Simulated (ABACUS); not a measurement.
## SnS2: single point with LDA

Crystal: SnS2.

```xyz
6
Lattice="3.6758 0.0000 0.0000 -1.8379 3.1834 0.0000 0.0000 0.0000 12.3389" Properties=species:S:1:pos:R:3 pbc="T T T"
Sn    1.8379    1.0611    1.5425
Sn    0.0000    2.1223    7.7120
S     0.0000    0.0000    6.2508
S     0.0000    0.0000    0.0813
S     0.0000    2.1223    3.0034
S     1.8379    1.0611    9.1728
```

Measurements of this composition are mostly on another form, of space group No. 164.

```
Program                                       : ABACUS 3.10.1
Task                                          : single point
Functional                                    : LDA
Potentials or basis                           : GBRV ultrasoft 1.5 LDA
Cutoff                                        : 544 eV
Density cutoff                                : 4354 eV
Basis                                         : plane waves
k mesh                                        : 6 × 6 × 2
Occupations                                   : fermi-dirac, width 0.05 eV
Spin                                          : no spin polarisation
Radial cutoff of the potentials (pseudo_rcut) : 10 bohr
SCF threshold on the density                  : 1e-08
Max SCF steps                                 : 100
Eigensolver                                   : dav
Mixing                                        : broyden
Mixing share                                  : 0.7
Symmetry key                                  : 1
Bands                                         : 38
```

```json
{
  "Pressure": "-2.2 GPa",
  "Largest force": "0.059 eV/Å",
  "Band gap on the k mesh": "1.22 eV, indirect (least direct gap 1.43 eV)"
}
```

Forces on the atoms (eV/Å):
```
Sn   0.000  0.000  0.001
Sn   0.000  0.000  0.001
S    0.000  0.000  0.058
S    0.000  0.000  0.058
S    0.000  0.000 -0.059
S    0.000  0.000 -0.059
```

Stress tensor (GPa, compression positive):
```
-2.48  0.00  0.00
 0.00 -2.48  0.00
 0.00  0.00 -1.67
```

Levels at points of the mesh, in eV from the valence-band top:
```
           k point  band 22  band 23  band 24  band 25  band 26  band 27  band 28  band 29  band 30  band 31
(0.00, 0.00, 0.00)    -0.21    -0.21    -0.13    -0.13    -0.05     1.76     2.78     3.51     3.59     5.17
(0.50, 0.50, 0.00)    -2.00    -0.72    -0.41    -0.29    -0.21     1.22     1.53     4.41     4.69     5.86
(0.00, 0.00, 0.50)    -0.58    -0.17    -0.17    -0.17    -0.17     2.37     2.37     3.55     3.55     5.21
(0.50, 0.50, 0.50)    -2.07    -0.60    -0.60    -0.31    -0.31     1.45     1.45     4.50     4.50     6.00
```

Wall time 60 s on 4 MPI ranks on Intel(R) Xeon(R) 6975P-C (Granite Rapids) (shared host), peak memory 1.6 GiB a rank.

Caveat: spin-orbit coupling is left out, which moves the levels of the heavy elements. A k mesh can miss the band edges.
